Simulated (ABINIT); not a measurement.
Runs of ABINIT 10.8.3 (patched build) on FeO (Wuestite). It takes space group Fm-3m (No. 225, cubic). Conventional cell: a = 4.311 Å, b = 4.311 Å, c = 4.311 Å, α = 90.00°, β = 90.00°, γ = 90.00°. Fe (site symmetry m-3m) is surrounded by 6 O at 2.16 Å. Around O (site symmetry m-3m) lie 6 Fe at 2.16 Å. 

```tsv
level	gap on the mesh (eV)	pressure (GPa)	moment (μB)
RPBE	none	4.2	4.00
AM05	none	(a)	4.00
LDA	none	-15.9	4.00
WC	none	-8.7	4.00
PBEsol	none	(b)	4.00
```

Alike in all rows: task band structure; potentials or basis JTH PAW PBE v2.0; spin collinear, ferromagnetic start; cell as given; k mesh 11 × 11 × 11; cutoff (eV) 844; smearing fermi-dirac 0.05 eV.

Fill in the values left out.

(a) -9.1; (b) -9.2.

Caveats: the PAW data sets were made with another functional, which shifts forces and pressure a little; a cell with one magnetic atom can't hold antiferromagnetic order, which such compounds often take; semilocal functionals often make such compounds metallic where correlation or magnetic order opens a gap, which also shifts bond lengths.

A gap of «none» marks a metal or a gap under the smearing width.

Runs at the PBE level aren't shown here.

Wall time of the runs with 2 atoms in the input: LDA band structure, 96 s; RPBE band structure, 1.9 min; PBEsol band structure, 1.9 min; WC band structure, 2.5 min; AM05 band structure, 3.2 min. They ran on one thread of Arm Neoverse V2 or Intel Xeon 6975P-C (Granite Rapids). This isn't a like-for-like benchmark. The hosts were shared, so the times are rough.
